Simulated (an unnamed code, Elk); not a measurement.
# Sc: Fourier components of the all-electron density

```
CELL_PARAMETERS angstrom
3.30880 0.00000 0.00000
-1.65440 2.86550 0.00000
0.00000 0.00000 5.26800
ATOMIC_POSITIONS crystal
Sc 0.33333 0.66667 0.25000
Sc 0.66667 0.33333 0.75000
```

Atoms are numbered in the order listed.

The conventional cell has a = 3.309 Å, b = 3.309 Å, c = 5.268 Å, α = 90.00°, β = 90.00°, γ = 120.00°. Sc (atom 1) has 12 Sc at 3.25 to 3.31 Å as nearest neighbours.

The cell is COD entry 9011704, as deposited and not checked against the literature; nothing was relaxed.

Method: DFT, PBE, all-electron APW+lo, Dirac cores, scalar-relativistic bands in Elk 11.2.3 with local patches.

Settings: a Γ-centred 10×10×6 k mesh, Fermi–Dirac smearing of 0.0816 eV, R·Kmax = 8 on the mean sphere radius, lmax = 10, no spin polarisation; the unnamed code's LAPW agrees with Elk's plain run of this crystal in finding no gap (where the two part, Elk's levels and gaps are left out).

|F| is in electrons for the cell listed above (2 atoms), for atoms at rest (no thermal factor, no anomalous dispersion); h k l refer to that cell's reciprocal vectors, one member of each set of equal d and |F|.

(1) Which of the first 12 sets of reflections (by falling d) are absent or weaker than 0.005 e?

(2) List the first reflections with d and |F|.

(3) What is F(000)?

Answers

(1) 0 0 1, 0 0 3, 1 1 -1.

(2) 
| h k l | count | d (Å) | sin θ/λ (1/Å) | F modulus (e) |
| --- | --- | --- | --- | --- |
| 0 0 1 | 2 | 5.2680 | 0.095 | 0.00 |
| 0 1 0 | 6 | 2.8655 | 0.174 | 15.80 |
| 0 0 2 | 2 | 2.6340 | 0.190 | 30.62 |
| 1 -1 1 | 12 | 2.5172 | 0.199 | 26.08 |
| 0 1 -2 | 12 | 1.9392 | 0.258 | 13.55 |
| 0 0 3 | 2 | 1.7560 | 0.285 | 0.00 |
| 1 1 0 | 6 | 1.6544 | 0.302 | 24.80 |
| 1 1 -1 | 12 | 1.5784 | 0.317 | 0.00 |
| 1 0 -3 | 12 | 1.4972 | 0.334 | 20.14 |
| 2 -2 0 | 6 | 1.4328 | 0.349 | 11.30 |
| 1 -2 2 | 12 | 1.4010 | 0.357 | 22.23 |
| 0 2 -1 | 12 | 1.3825 | 0.362 | 19.08 |

(3) The number of electrons in the cell, 42.

Wall times with 2 atoms in the input: unnamed code, 8.1 s, on one thread (processor not recorded). The unnamed code was a development build.
